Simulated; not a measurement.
Runs of the program on BaAs2Ru2. The structure is tetragonal, space group I4/mmm (No. 139). Conventional cell: a = 4.171 Å, b = 4.171 Å, c = 12.425 Å, α = 90.00°, β = 90.00°, γ = 90.00°. Ba (site symmetry 4/mmm) has 8 As at 3.50 Å and 8 Ru at 3.74 Å as nearest neighbours. Ru (site symmetry -4m2) has 4 As at 2.42 Å as nearest neighbours. As (site symmetry 4mm) is surrounded by 4 Ru at 2.42 Å. The cell is a database's computed one.

```tsv
task	level	spin	cell	k mesh	cutoff (eV)	points for each segment of the path	gap on the mesh (eV)	pressure (GPa)	relaxed volume (Å³/atom)	largest force (eV/Å)
band structure	revPBE	off	as given	9 × 9 × 9	420	14	none	3.3	-	(c)
band structure	BLYP	off	as given	9 × 9 × 9	420	14	none	7.6	-	(a)
relaxation of cell and atoms	BLYP+D3(BJ)	off	relaxed	9 × 9 × 9	420	-	-	0.0	20.99	-
relaxation of cell and atoms	revPBE	off	relaxed	9 × 9 × 9	420	-	none	0.0	22.14	-
band structure	r2SCAN	off	as given	9 × 9 × 9	500	14	none	-0.5	-	-
relaxation of cell and atoms	BLYP+D4	off	relaxed	9 × 9 × 9	420	-	-	0.0	21.67	-
band structure	r2SCAN	SOC, no magnetisation	as given	7 × 7 × 7	500	14	none	-0.6	-	-
relaxation of cell and atoms	revPBE+D3(BJ)	off	relaxed	9 × 9 × 9	420	-	-	0.0	(b)	-
relaxation of cell and atoms	BLYP	off	relaxed	9 × 9 × 9	420	-	-	0.0	23.13	-
relaxation of cell and atoms	revPBE+D4	off	relaxed	9 × 9 × 9	420	-	none	0.0	20.94	-
```

Alike in all rows: potentials or basis built-in PAW; smearing fermi-dirac 0.05 eV.

Task: Estimate the missing entries.

Result: (a) 0.79; (b) 20.43; (c) 0.48.

Caveats: the PAW data sets come from PBE, with cores solved anew for the run's functional, which leaves a small shift of forces and pressure; the plane-wave basis is chosen anew once the cell has moved, so the energies of steps on either side of that aren't comparable (some runs); spin-orbit coupling is left out, which moves the levels of the heavy elements (some runs); pairwise dispersion overbinds metals, which lowers pressure and volume (some runs).

A k mesh can miss the band edges, and rows without SOC leave out spin-orbit coupling on As, Ba, Ru.

A gap of «none» marks a metal or a gap under the smearing width.

Runs at the PBE level aren't shown here.

Cost: 10 timed runs behind this (inputs of 5 atoms) took 6.4 s to 2 min of wall time each (median 16 s), on 2 threads of AMD EPYC 9R45 (Zen 5). Of these: BLYP band structure, 6.4 s; r2SCAN band structure, 12 s; revPBE+D3(BJ) cell relaxation, 16 s; BLYP+D3(BJ) cell relaxation, 16 s; BLYP cell relaxation, 16 s; r2SCAN band structure with spin-orbit coupling, 2 min. Launch command: `dft run input.yaml --threads 2 --pin off --max-ram 5632MiB --backend cpu --events-out ev --progress --plain --runs-dir out`. The times give a sense of scale, and aren't a controlled comparison. The hosts were shared with other jobs. The program was a development build.
